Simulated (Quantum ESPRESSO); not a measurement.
# SiC (Moissanite 3C) (F-43m) in Quantum ESPRESSO: notebook, part 2 of 4

Quantum ESPRESSO 7.5. Earlier steps stand in the parts before.

### Step 3. Phonons, RPBE

pw.in

```
&CONTROL
  calculation = 'scf'
  prefix = 'pwscf'
  outdir = './tmp'
  pseudo_dir = './pseudo'
  tprnfor = .true.
  tstress = .true.
  disk_io = 'low'
/
&SYSTEM
  ibrav = 0
  nat = 2
  ntyp = 2
  ecutwfc = 82
  nbnd = 9
  input_dft = 'rpbe'
  occupations = 'smearing'
  smearing = 'fd'
  degauss = 0.00367493
/
&ELECTRONS
  conv_thr = 4d-10
  electron_maxstep = 120
  mixing_beta = 0.5
/
ATOMIC_SPECIES
Si    28.0850 Si.upf
C     12.0110 C.upf
CELL_PARAMETERS angstrom
   0.0000000000    2.1790000000    2.1790000000
   2.1790000000    0.0000000000    2.1790000000
   2.1790000000    2.1790000000    0.0000000000
ATOMIC_POSITIONS crystal
Si     0.0000000000    0.0000000000    0.0000000000
C      0.7500000000    0.7500000000    0.7500000000
K_POINTS automatic
6 6 6 1 1 1
```

relax.in

```
&CONTROL
  calculation = 'vc-relax'
  prefix = 'pwscf'
  outdir = './tmp'
  pseudo_dir = './pseudo'
  tprnfor = .true.
  tstress = .true.
  disk_io = 'low'
  nstep = 40
  forc_conv_thr = 0.0001
  etot_conv_thr = 1d-06
/
&SYSTEM
  ibrav = 0
  nat = 2
  ntyp = 2
  ecutwfc = 82
  nbnd = 9
  input_dft = 'rpbe'
  occupations = 'smearing'
  smearing = 'fd'
  degauss = 0.00367493
/
&ELECTRONS
  conv_thr = 4d-10
  electron_maxstep = 120
  mixing_beta = 0.5
/
&IONS
  ion_dynamics = 'bfgs'
/
&CELL
  cell_dynamics = 'bfgs'
  press = 0
  press_conv_thr = 0.2
/
ATOMIC_SPECIES
Si    28.0850 Si.upf
C     12.0110 C.upf
CELL_PARAMETERS angstrom
   0.0000000000    2.1790000000    2.1790000000
   2.1790000000    0.0000000000    2.1790000000
   2.1790000000    2.1790000000    0.0000000000
ATOMIC_POSITIONS crystal
Si     0.0000000000    0.0000000000    0.0000000000
C      0.7500000000    0.7500000000    0.7500000000
K_POINTS automatic
6 6 6 1 1 1
```

scf2.in

```
&CONTROL
  calculation = 'scf'
  prefix = 'pwscf'
  outdir = './tmp'
  pseudo_dir = './pseudo'
  tprnfor = .true.
  tstress = .true.
  disk_io = 'low'
/
&SYSTEM
  ibrav = 0
  nat = 2
  ntyp = 2
  ecutwfc = 82
  nbnd = 9
  input_dft = 'rpbe'
  occupations = 'fixed'
/
&ELECTRONS
  conv_thr = 1d-13
  electron_maxstep = 120
  mixing_beta = 0.5
  startingpot = 'file'
  startingwfc = 'file'
/
ATOMIC_SPECIES
Si    28.0850 Si.upf
C     12.0110 C.upf
CELL_PARAMETERS angstrom
   0.0000000000    2.1927647861    2.1927647861
   2.1927647861    0.0000000000    2.1927647861
   2.1927647861    2.1927647861    0.0000000000
ATOMIC_POSITIONS crystal
Si     0.0000000000    0.0000000000    0.0000000000
C      0.7500000000    0.7500000000    0.7500000000
K_POINTS automatic
6 6 6 1 1 1
```

ph.in

```
phonons of SiC
&INPUTPH
  prefix = 'pwscf'
  outdir = './tmp'
  tr2_ph = 1d-16
  fildyn = 'dyn'
  niter_ph = 60
  alpha_mix(1) = 0.7
  epsil = .true.
/
0.0000000000 0.0000000000 0.0000000000
```

dynmat.in

```
&INPUT
  fildyn = 'dyn'
  asr = 'crystal'
  lperm = .true.
  filout = 'dynmat.disp'
  fileig = 'dynmat.eig'
/
```

dynmat_lo.in

```
&INPUT
  fildyn = 'dyn'
  asr = 'crystal'
  filout = 'dynmat_lo.disp'
  fileig = 'dynmat_lo.eig'
  q(1) = 0
  q(2) = 0
  q(3) = 1
/
```

Potentials or basis: PseudoDojo 0.4.1 SR PBE standard.

Started as:

```console
> OMP_NUM_THREADS=1 pw.x -in pw.in > pw.out
> OMP_NUM_THREADS=1 pw.x -in relax.in > relax.out
> OMP_NUM_THREADS=1 pw.x -in scf2.in > scf2.out
> OMP_NUM_THREADS=1 ph.x -in ph.in > ph.out
> OMP_NUM_THREADS=1 dynmat.x -in dynmat.in > dynmat.out
> OMP_NUM_THREADS=1 dynmat.x -in dynmat_lo.in > dynmat_lo.out
```

pw.out:

```text
This program is part of the open-source Quantum ESPRESSO suite
     for quantum simulation of materials; please cite
         "P. Giannozzi et al., J. Phys.:Condens. Matter 21 395502 (2009);
         "P. Giannozzi et al., J. Phys.:Condens. Matter 29 465901 (2017);
         "P. Giannozzi et al., J. Chem. Phys. 152 154105 (2020);
     in publications or presentations arising from this work. More details at

     IMPORTANT: XC functional enforced from input :
     Exchange-correlation= RPBE
                           (   1   4  44   4   0   0   0)
     Any further DFT definition will be discarded
     Please, verify this is what you really want

     Message from routine setup:
     using ibrav=0 with symmetry is DISCOURAGED, use correct ibrav instead

     G-vector sticks info
     --------------------
     sticks:   dense  smooth     PW     G-vecs:    dense   smooth      PW
     Sum         769     769    241                14067    14067    2421

     Using Slab Decomposition

     bravais-lattice index     =            0
     lattice parameter (alat)  =       5.8233  a.u.
     unit-cell volume          =     139.6363 (a.u.)^3
     number of atoms/cell      =            2
     number of atomic types    =            2
     number of electrons       =         8.00
     number of Kohn-Sham states=            9
     kinetic-energy cutoff     =      82.0000  Ry
     charge density cutoff     =     328.0000  Ry
     scf convergence threshold =      4.0E-10
     mixing beta               =       0.5000
     number of iterations used =            8  plain     mixing
     Exchange-correlation= RPBE
                           (   1   4  44   4   0   0   0)

     celldm(1)=   5.823326  celldm(2)=   0.000000  celldm(3)=   0.000000
     celldm(4)=   0.000000  celldm(5)=   0.000000  celldm(6)=   0.000000

     crystal axes: (cart. coord. in units of alat)
               a(1) = (   0.000000   0.707107   0.707107 )
               a(2) = (   0.707107   0.000000   0.707107 )
               a(3) = (   0.707107   0.707107   0.000000 )

     reciprocal axes: (cart. coord. in units 2 pi/alat)
               b(1) = ( -0.707107  0.707107  0.707107 )
               b(2) = (  0.707107 -0.707107  0.707107 )
               b(3) = (  0.707107  0.707107 -0.707107 )

     PseudoPot. # 1 for Si read from file:
     Si.upf
     Pseudo is Norm-conserving + core correction, Zval =  4.0
     Generated using ONCVPSP code by D. R. Hamann
     Using radial grid of 1510 points,  6 beta functions with:
                l(1) =   0
                l(2) =   0
                l(3) =   1
                l(4) =   1
                l(5) =   2
                l(6) =   2

     PseudoPot. # 2 for C  read from file:
     C.upf
     Pseudo is Norm-conserving + core correction, Zval =  4.0
     Generated using ONCVPSP code by D. R. Hamann
     Using radial grid of 1248 points,  4 beta functions with:
                l(1) =   0
                l(2) =   0
                l(3) =   1
                l(4) =   1

     atomic species   valence    mass     pseudopotential
     Si                4.00    28.08500     Si( 1.00)
     C                 4.00    12.01100     C ( 1.00)

     24 Sym. Ops. (no inversion) found

   Cartesian axes

     site n.     atom                  positions (alat units)
         1        Si     tau(   1) = (   0.0000000   0.0000000   0.0000000  )
         2        C      tau(   2) = (   1.0606602   1.0606602   1.0606602  )

     number of k points=    28  Fermi-Dirac smearing, width (Ry)=  0.0037
                       cart. coord. in units 2pi/alat
        k(    1) = (   0.0589256   0.0589256   0.0589256), wk =   0.0185185
        k(    2) = (   0.1767767   0.1767767  -0.0589256), wk =   0.0555556
        k(    3) = (   0.2946278   0.2946278  -0.1767767), wk =   0.0555556
        k(    4) = (  -0.2946278  -0.2946278   0.4124790), wk =   0.0555556
        k(    5) = (  -0.1767767  -0.1767767   0.2946278), wk =   0.0555556
        k(    6) = (  -0.0589256  -0.0589256   0.1767767), wk =   0.0555556
[... 20 lines left out ...]
        k(   27) = (   0.2946278   0.2946278   0.2946278), wk =   0.0185185
        k(   28) = (  -0.2946278  -0.2946278   0.8838835), wk =   0.0555556

     Dense  grid:    14067 G-vectors     FFT dimensions: (  36,  36,  36)

     Initial potential from superposition of free atoms

     starting charge       7.9993, renormalised to       8.0000
     Starting wfcs are    8 randomized atomic wfcs +    1 random wfcs

     Self-consistent Calculation

     iteration #  1     ecut=    82.00 Ry     beta= 0.50
     Davidson diagonalization with overlap
     ethr =  1.00E-02,  avg # of iterations =  5.9

     total energy              =     -20.43926965 Ry
     estimated scf accuracy    <       0.44395315 Ry
[... 50 lines left out ...]
     iteration #  9     ecut=    82.00 Ry     beta= 0.50
     Davidson diagonalization with overlap
     ethr =  2.46E-11,  avg # of iterations =  2.5

     End of self-consistent calculation

          k = 0.0589 0.0589 0.0589 (  1777 PWs)   bands (ev):

    -5.7441   8.7849   9.4146   9.4146  16.0162  16.9879  17.0077  17.0077
    23.3192
[... 73 lines left out ...]
    -1.1181   2.0857   5.8521   6.4310  11.3980  14.3898  23.0505  23.0709
    24.0493

          k =-0.5303 0.1768-0.0589 (  1744 PWs)   bands (ev):

    -2.1251   3.2014   5.6012   6.6041  13.1484  16.2383  19.8348  21.8537
    23.4438

          k =-0.4125 0.0589 0.0589 (  1747 PWs)   bands (ev):
[... 51 lines left out ...]
    -2.0039   1.5186   6.4307   7.9977  14.7004  17.2868  18.0799  20.7080
    24.2428

     the Fermi energy is    10.3949 ev

!    total energy              =     -20.54775781 Ry
     estimated scf accuracy    <          3.4E-10 Ry
     smearing contrib. (-TS)   =      -0.00000000 Ry
     internal energy E=F+TS    =     -20.54775781 Ry

     The total energy is F=E-TS. E is the sum of the following terms:
     one-electron contribution =       5.60750261 Ry
     hartree contribution      =       2.34653775 Ry
     xc contribution           =      -7.57057640 Ry
     ewald contribution        =     -20.93122177 Ry

     convergence has been achieved in   9 iterations

     Forces acting on atoms (cartesian axes, Ry/au):

     atom    1 type  1   force =     0.00000000    0.00000000    0.00000000
     atom    2 type  2   force =     0.00000000    0.00000000    0.00000000

     Total force =     0.000000     Total SCF correction =     0.000000

     Computing stress (Cartesian axis) and pressure

          total   stress  (Ry/bohr**3)                   (kbar)     P=       41.01
   0.00027878  -0.00000000  -0.00000000           41.01       -0.00       -0.00
  -0.00000000   0.00027878   0.00000000           -0.00       41.01        0.00
  -0.00000000   0.00000000   0.00027878           -0.00        0.00       41.01

=------------------------------------------------------------------------------=
   JOB DONE.
=------------------------------------------------------------------------------=
```

relax.out:

```text
This program is part of the open-source Quantum ESPRESSO suite
     for quantum simulation of materials; please cite
         "P. Giannozzi et al., J. Phys.:Condens. Matter 21 395502 (2009);
         "P. Giannozzi et al., J. Phys.:Condens. Matter 29 465901 (2017);
         "P. Giannozzi et al., J. Chem. Phys. 152 154105 (2020);
[... 1456 lines left out ...]
  -0.00000000   0.00000122  -0.00000000           -0.00        0.18       -0.00
  -0.00000000  -0.00000000   0.00000122           -0.00       -0.00        0.18

=------------------------------------------------------------------------------=
   JOB DONE.
=------------------------------------------------------------------------------=
```

Wall time 56 s (1 thread of Intel Xeon 6975P-C (Granite Rapids), shared host); peak memory 0.05 GiB.

Results:

```yaml
Free_energy: -279.5717 eV
Relaxed_volume: 10.54 Å³/atom
Relaxed_cell: a = 3.101 Å, b = 3.101 Å, c = 3.101 Å, α = 60.00°, β = 60.00°, γ = 60.00°
Space_group_after_relaxing_to_0.05_Å: F-43m (No. 216)
Pressure_after_relaxing: 0.0 GPa
Electronic_dielectric_tensor_diagonal: 6.93
Born_charges_mean_of_the_diagonal: Si +2.68; C -2.68 e
Highest_phonon_frequency_at_Γ_LO-TO_splitting_left_out: 774 cm⁻¹
Static_dielectric_tensor_diagonal: 10.26
```

Step by step:
```tsv
step	energy change (eV)	largest force (eV/Å)	pressure (GPa)	volume (Å³)
1	0.0000	0.0000	4.10	20.69
2	-0.0049	0.0000	-0.40	21.13
3	-0.0050	0.0000	-0.01	21.09
4	-0.0050	0.0000	0.00	21.09
```

Final structure:
```
Si C
1.0
     0.00000    2.19276    2.19276
     2.19276    0.00000    2.19276
     2.19276    2.19276    0.00000
Si C
1 1
Direct
  0.00000 0.00000 0.00000
  0.75000 0.75000 0.75000
```

Phonon frequencies in cm⁻¹ (negative: imaginary):
| q point | frequencies |
| --- | --- |
| (0.000, 0.000, 0.000) | 1 1 1 774 774 774 |

Electronic dielectric tensor:
```
6.93 0.00 0.00
0.00 6.93 0.00
0.00 0.00 6.93
```

Born effective charge tensors (e):
atom 1, Si
```
2.68 0.00 0.00
0.00 2.68 0.00
0.00 0.00 2.68
```
atom 2, C
```
-2.68  0.00  0.00
 0.00 -2.68  0.00
 0.00  0.00 -2.68
```

Optical modes at Γ, degenerate ones joined, polar ones without the macroscopic field:
```tsv
cm⁻¹	components	symmetry	active in	IR intensity, summed ((D/Å)²/amu)
774	3	T2	IR and Raman	59.09
```

Zone-centre frequencies without and with the macroscopic field along z (cm⁻¹):
```tsv
	optical modes in rising order
without	774 774 774
with the field	774 774 942
```

Static dielectric tensor, electrons and zone-centre modes:
```
10.26  0.00  0.00
 0.00 10.26  0.00
 0.00  0.00 10.26
```

Caveat: the potentials were made for another functional, which shifts forces and pressure.

(Continued in part 3 of 4.)
